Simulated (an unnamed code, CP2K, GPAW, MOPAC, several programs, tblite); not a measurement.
## BAsO4 (I-4) from semi-empirical methods to plane-wave DFT

A 6-atom cell of BAsO4 started from a crystallographic database, relaxed with r2SCAN in the unnamed code, was computed with several methods. Space group I-4 (No. 82), tetragonal; conventional cell a = 4.485 Å, c = 6.813 Å, 11.42 Å³ an atom. B has 4 O at 1.47 Å; As has 4 O at 1.69 Å; O has 1 B at 1.47 Å and 1 As at 1.69 Å. The values are computed, spin-unpolarised, and not measurements.

```cif
data_structure
_symmetry_space_group_name_H-M 'P 1'
_symmetry_Int_Tables_number 1
_cell_length_a 4.6544
_cell_length_b 4.6544
_cell_length_c 4.6544
_cell_angle_alpha 122.392
_cell_angle_beta 122.392
_cell_angle_gamma 85.905
_cell_volume 68.53
loop_
_atom_site_label
_atom_site_type_symbol
_atom_site_fract_x
_atom_site_fract_y
_atom_site_fract_z
_atom_site_occupancy
B1 B 0.75000 0.25000 0.50000 1
As1 As 0.00000 0.00000 0.00000 1
O1 O 0.40798 0.29050 0.43342 1
O2 O 0.70950 0.14292 0.11748 1
O3 O 0.85708 0.97456 0.56658 1
O4 O 0.02544 0.59202 0.88252 1
```

Gaps and times are for a single point on this cell; volume and bulk modulus come from each method's own relaxation or energy curve at fixed shape, which is too stiff where a cell has free coordinates or axes. Times are rough, from shared hosts (Arm Neoverse V2), and each method has its own mesh and cell size. A double dagger marks a value from a curve with shape and coordinates held. PM6 (MOPAC), PM7 (MOPAC), GFN1-xTB (tblite), GFN2-xTB (tblite) treat a cluster of cells at its zone centre, which samples few k points: where these miss a band edge, the gap comes out too large for that reason alone. Gaps from k meshes are read at a limited set of points (mesh, symmetry points, PBE's band edges), so each method's own least gap may be somewhat smaller. xTB and the PM methods were fitted mostly to molecules, and can miss a solid's gap by electronvolts. Minimal bases can be far off for gaps. GLLB-SC's gap includes the derivative discontinuity. d marks a direct gap, i an indirect one (no mark: not told apart), a dash a value that wasn't computed or didn't pass its checks.

| method | kind | gap (eV) | own volume (Å³/atom) | bulk modulus (GPa) | atoms computed | processor time |
| --- | --- | --- | --- | --- | --- | --- |
| light PBE (260 eV and a coarse mesh) | light plane-wave | 4.74 i | – | – | 6 | 1.8 s |
| GFN1-xTB (tblite) | tight binding | 7.66 | 11.50‡ | 169‡ | 96 | – |
| PM7 (MOPAC) | semi-empirical | 9.91 | 11.85‡ | 195‡ | 96 | – |
| GFN2-xTB (tblite) | tight binding | 6.11 | 11.40‡ | 157‡ | 96 | – |
| PM6 (MOPAC) | semi-empirical | 9.99 | – | – | 96 | – |
| PBE/SZV (CP2K) | small basis | 4.35 i | – | – | 6 | – |
| PBE | semilocal | 4.86 i | 11.97 | 163‡ | 6 | 14 s |
| PBE/DZVP (CP2K) | small basis | 5.14 i | 12.10‡ | 153‡ | 6 | – |
| r2SCAN | semilocal | 5.52 i | 11.42 | 189‡ | 6 | 31 s |
| GLLB-SC (GPAW) | model potential | 7.75 | – | – | 6 | – |

Against r2SCAN (5.52 eV) and with closed or daggered gaps left aside, the nearest gap at the points sampled is that of PBE/DZVP (CP2K) (-0.38 eV) and the farthest that of PM6 (MOPAC) (+4.47 eV). r2SCAN is only a yardstick of convenience: semilocal gaps usually lie below measured ones, which GLLB-SC and hybrids aim to mend.

Volumes against r2SCAN's: PBE +4.8 %.

The runs are scalar-relativistic, without spin-orbit coupling.
